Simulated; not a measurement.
## Notes on YbH2

```yaml
crystal:
  lattice:
    - [5.92802, 0.00000, 0.00000]
    - [0.00000, 3.59718, 0.00000]
    - [0.00000, 0.00000, 6.84220]
  atoms:
    - { symbol: H, position: [0.97900, 0.25000, 0.67500] }
    - { symbol: H, position: [0.52100, 0.75000, 0.17500] }
    - { symbol: H, position: [0.47900, 0.25000, 0.82500] }
    - { symbol: H, position: [0.02100, 0.75000, 0.32500] }
    - { symbol: H, position: [0.35800, 0.25000, 0.43300] }
    - { symbol: H, position: [0.14200, 0.75000, 0.93300] }
    - { symbol: H, position: [0.85800, 0.25000, 0.06700] }
    - { symbol: H, position: [0.64200, 0.75000, 0.56700] }
    - { symbol: Yb, position: [0.24300, 0.25000, 0.11100] }
    - { symbol: Yb, position: [0.25700, 0.75000, 0.61100] }
    - { symbol: Yb, position: [0.74300, 0.25000, 0.38900] }
    - { symbol: Yb, position: [0.75700, 0.75000, 0.88900] }
```

The numbers come from plane-wave PAW DFT: r2SCAN, no spin polarisation, 500 eV, 3×5×3 Γ-centred k points, fermi-dirac occupations (width 0.1 eV). Nothing was relaxed.

Problem. Is there a gap?

Solution. Counting bands on this mesh leaves a gap of 0.48 eV, but it is narrow, so a finer mesh and a narrower smearing would have to settle it.

Problem. What is the formation energy?

Solution. -0.69 eV an atom against the elements' usual phases (free molecules for gases, crystals otherwise, with no correction for O₂ or N₂), so it is bound against them; other compounds may still compete. Relaxing would lower it.

Problem. Where is the largest force?

Solution. The largest is on H5 (and as large on other atoms): 0.10 eV/Å, components (0.00, 0.00, -0.10). It makes 123° with the line to a nearest neighbour, Yb10 at 2.25 Å.

Problem. Which element gives electrons and which takes them?

Solution. Bader charges in e: Yb +1.48, H -0.74. In the mean Yb gives up most and H takes most.

Problem. Is the cell too large or too small?

Solution. The pressure is -5.1 GPa (compression positive), so with the atoms held at these fractions the cell would first shrink.

Origin: a database entry at a rescaled volume. Caveats: no spin polarisation, so a magnetic state may lie lower; the k mesh is coarse if the cell is a metal; the gap is not wide against the smearing; f levels without a U or exact exchange are poorly placed.

The run behind this (12 atoms in its input) took 75 s of wall time on one thread (processor not recorded). The program was a development build.
